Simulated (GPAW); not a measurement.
The system is TiRh.

```xyz
2
Lattice="3.1152 0.0000 0.0000 0.0000 3.1152 0.0000 0.0000 0.0000 3.1152" Properties=species:S:1:pos:R:3 pbc="T T T"
Rh    0.0000    0.0000    0.0000
Ti    1.5576    1.5576    1.5576
```

The cell comes from a database or a generator and needn't be the stable form of this composition.

```yaml
Program: GPAW 26.7.0
Task: relaxation of cell and atoms
Functional: PBEsol
Dispersion: D3
Potentials_or_basis: PAW data sets generated in the run's folder for this functional
Cutoff: 600 eV
Basis: pw
k_mesh: 9 × 9 × 9
Occupations: fermi-dirac, width 0.05 eV
Spin: no spin polarisation
```

At the start: pressure -12.5 GPa; volume 15.12 Å³/atom.

Q: Where does the relaxation end?

A: Over 4 steps the energy falls by 37.4 meV/atom and the volume is 14.14 Å³/atom (-6.5 %); space group Pm-3m (No. 221, to 0.05 Å).

Step by step:
| step | energy change (eV) | largest force (eV/Å) | pressure (GPa) | volume (Å³) |
| --- | --- | --- | --- | --- |
| 1 | 0.0000 | 0.0000 | -12.54 | 30.23 |
| 2 | -0.0470 | 0.0000 | -8.25 | 29.47 |
| 3 | -0.0742 | 0.0000 | 0.85 | 28.17 |
| 4 | -0.0749 | 0.0000 | -0.04 | 28.28 |

Final structure:
```yaml
crystal:
  lattice:
    - [3.04672, 0.00000, 0.00000]
    - [0.00000, 3.04672, 0.00000]
    - [0.00000, 0.00000, 3.04672]
  atoms:
    - { symbol: Rh, position: [0.00000, 0.00000, 0.00000] }
    - { symbol: Ti, position: [0.50000, 0.50000, 0.50000] }
```

Caveat: the real-space grid changes only in steps as the cell moves; pairwise dispersion overbinds metals, which lowers pressure and volume.

Run time: the PBEsol+D3 cell relaxation behind this (2 atoms in its input) took 63 s of wall time on one thread of Intel Xeon Platinum 8375C (Ice Lake). The host was shared with other jobs.
